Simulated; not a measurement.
Structures of Hf₃Te₂: which is lowest?

Plane-wave DFT with scalar-relativistic PAW potentials, cutoff 420 eV, Γ-centred meshes chosen by cell and gap, Gaussian smearing with energies taken to zero width. Every cell was relaxed (cell and atoms) in a run of its own, within the symmetry of its start. Functional: PBE.

Relaxed structures (starts from databases or built by putting these elements on another compound's sites):
A. R-3c, 10 atoms in the computed cell, a = 7.293 Å, c = 16.326 Å; sites (symmetry × multiplicity) Hf .2 × 18, Te 3. × 12; start: built
B. P-3m1, 5 atoms in the computed cell, a = 4.824 Å, c = 6.014 Å; sites (symmetry × multiplicity) Hf -3m. × 1 + 3m. × 2, Te 3m. × 2; start: built
C. I4/mmm, 5 atoms in the computed cell, a = 3.709 Å, c = 18.986 Å; sites (symmetry × multiplicity) Hf 4/mmm × 2 + 4mm × 4, Te 4mm × 4; start: database

Question: Rank them by energy. Could pressure change the order?

Answer:
| structure | group | E − E(lowest) (meV/atom) | V (Å³/atom) | gap on mesh (eV) |
| --- | --- | --- | --- | --- |
| C | I4/mmm | 0.0 | 26.11 | 0.00 |
| A | R-3c | 497 | 25.07 | 0.00 |
| B | P-3m1 | 555 | 24.24 | 0.00 |

C is lowest, 497 meV/atom under A. B is denser by 1.87 Å³/atom, so pressure favours it: ΔE/ΔV, with ΔE in eV and 1 eV/Å³ = 160.2 GPa, gives about 47 GPa for equal enthalpy if both cells were rigid; at such pressures compression changes ΔV much, so this is a scale only. Without a dispersion term the weakly bound lowest cell is too large, so ΔV and this pressure are artefacts in part: a slight pressure closes the gap between layers first. Other structures may lie lower than all of these, and vibrations aren't counted.

Spin-orbit coupling is left out, which matters for the bands of heavy elements.

Timing: 3 timed runs behind this (PBE cell relaxation; inputs of 5 to 10 atoms) took 1.7 to 16 min of wall time each, on one thread of Arm Neoverse V1 (where recorded). Launch command: `dft run input.yaml --threads 1 --pin off --max-ram 2560MiB --backend cpu --events-out ev --progress --plain --runs-dir out`. Some hosts were shared, so the times are rough. The program was a development build.
